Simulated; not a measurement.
Cs:

```
Cs
1.0
     0.00000    3.94834    3.94834
     3.94834    0.00000    3.94834
     3.94834    3.94834    0.00000
Cs
1
Direct
  0.00000 0.00000 0.00000
```

This isn't the form of Cs at room conditions, which is bcc.

| Item | Value |
| --- | --- |
| Program | unnamed code |
| Task | single point |
| Functional | PBEsol |
| Potentials or basis | all-electron LAPW, scalar-relativistic |
| Cutoff | 39 eV (chosen from the basis error) |
| Basis error allowed | 0.001 eV/atom |
| k mesh | 6 × 6 × 6 |
| Occupations | fermi-dirac, width 0.05 eV |
| Spin | no spin polarisation |

On this cell: pressure -0.2 GPa; band gap on the k mesh none (metal or under the smearing width).

The same run follows on a disturbed copy (cell strained at random at fixed volume):

```
CELL_PARAMETERS angstrom
-0.08302 3.90916 3.94833
3.89277 -0.06126 3.92656
3.90271 3.89733 -0.07120
ATOMIC_POSITIONS crystal
Cs 0.00376 0.01010 0.99593
```

Q: What does the disturbed cell give?

A: The energy (extrapolated to zero smearing) moves by +0.3 meV/atom; pressure -0.2 GPa; band gap on the k mesh none (metal or under the smearing width).

Of two timed runs behind this (PBEsol single point), the shorter took 1.2 s of wall time and the longer 4.2 s, on one thread of Intel Xeon Platinum 8488C (Sapphire Rapids). The hosts were shared, and the program was a development build.
